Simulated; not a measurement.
# BiRh: convergence with scf exx energy threshold

Input of the first run (scf exx energy threshold 0.01); the others differ in this setting and in those tied to it:

File input.yaml:

```yaml
crystal:
  lattice:
    - [4.094, 0.0, 0.0]
    - [-2.047, 3.5455080031, 0.0]
    - [0.0, 0.0, 5.663]
  atoms:
    - { symbol: Bi, position: [0.6666666667, 0.3333333333, 0.75] }
    - { symbol: Bi, position: [0.3333333333, 0.6666666667, 0.25] }
    - { symbol: Rh, position: [0.0, 0.0, 0.5] }
    - { symbol: Rh, position: [0.0, 0.0, 0.0] }
hamiltonian:
  xc: hse06
  pseudopotentials: { kind: paw }
kpoints:
  mp_grid: { grid: [4, 4, 3] }
scf:
  occupations: { method: cold, width: 0.1 }
  exx: { energy_threshold: 0.01 }
output:
  forces: true
  stress: true
  eigenvalues: true
```

Potentials or basis: built-in PAW.

The run is started by

```bash
$ dft run input.yaml --threads 2 --pin off --max-ram 5632MiB --backend cpu --events-out ev --progress --plain --runs-dir out
```

Hardware: 2 threads of AMD EPYC 9R45 96-Core Processor (Zen 5), with other jobs on the host.

```tsv
scf exx energy threshold	energy less the tightest run, at zero smearing (meV/atom)	SCF cycles	CPU time (s)	peak memory (GiB)
0.01	0.00	18	18	1.1
0.001	0.00	18	18	1.1
0.0001	0.00	18	18	1.1
1e-05	0.00	20	18	1.1
1e-06	0.00	20	18	1.1
1e-07	0.00	25	20	1.1
```

Against the tightest run, the energy stays within 1 meV/atom from 0.01 on. The tightest run that finished is the yardstick and may itself not be fully converged.

Caveat, for the tightest run too: the k mesh is coarse (spacing up to 0.44 Å⁻¹), so the values aren't converged, least of all with exact exchange; spin-orbit coupling is left out, which moves the levels of the heavy elements.
